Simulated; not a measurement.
A 5-atom cell of MgAl2C2 (P-3m1) from a materials database, relaxed with r2SCAN, was run under altered settings. All numbers are computed, without spin polarisation but where a row says otherwise.

```
CELL_PARAMETERS angstrom
3.37274 0.00000 0.00000
-1.68637 2.92088 0.00000
0.00000 0.00000 5.78418
ATOMIC_POSITIONS crystal
Mg 0.00000 0.00000 0.00000
Al 0.66667 0.33333 0.35054
Al 0.33333 0.66667 0.64946
C 0.33333 0.66667 0.27034
C 0.66667 0.33333 0.72966
```

The base run's other keys:
```yaml
kpoints:
  mp_grid: { grid: [6, 6, 2] }
hamiltonian:
  xc: hse06
scf:
  occupations: { method: fixed }
  n_extra_bands: 5
```

It takes 15 iterations with 1135 plane waves at 420 eV and 14 k points, and leaves a mean stress of -0.74 GPa. The gap over this mesh is 2.684 eV. It ran on 4 threads of Intel(R) Xeon(R) Processor @ 2.50GHz (Skylake/Cascade Lake) (shared host).

Outcomes, with energy and stress as changes against the base:
```csv
setting,outcome,ΔF (meV/atom),Δ mean stress (GPa),gap on the mesh (eV),iterations,wall time
"PBE hybrid, exx coeff 0.5, omega 0.3 1/Å",converged,–,-2.7,3.123,17,34 s
"PBE hybrid, exx coeff -0.2, unscreened",refused,–,–,–,–,0.06 s
basis.ecutwfc: 750,converged,-1.4,0.0,2.684,15,78 s
```
A dash marks a value that wasn't obtained or can't be compared. Stress is positive in compression. The base took 37 s. The base's mesh is coarse for a hybrid, so its own values aren't converged.

- PBE hybrid, exx coeff 0.5, omega 0.3 1/Å. That is 50 % exact exchange, screened with ω = 0.3 1/Å, against HSE06's 25 % screened at 0.208 1/Å. The mean stress moves by -2.7 GPa and the gap on the mesh by +0.439 eV (to 3.123). Totals of different functionals aren't comparable.
- PBE hybrid, exx coeff -0.2, unscreened. The input is refused before any iteration. Error: invalid value for `hamiltonian.xc.exx.coeff`: must be finite and in (0, 1]; got -0.2
- basis.ecutwfc: 750. 2635 plane waves in place of 1135. The free energy moves by -1.4 meV an atom, the mean stress by 0.0 GPa and the gap on the mesh by 0.000 eV (to 2.684). The base cutoff was converged to that degree.

The program warns that its thresholds are loose for a hybrid's stress.

The meshes of the hybrids are coarse, so their gaps aren't converged to the digits shown.
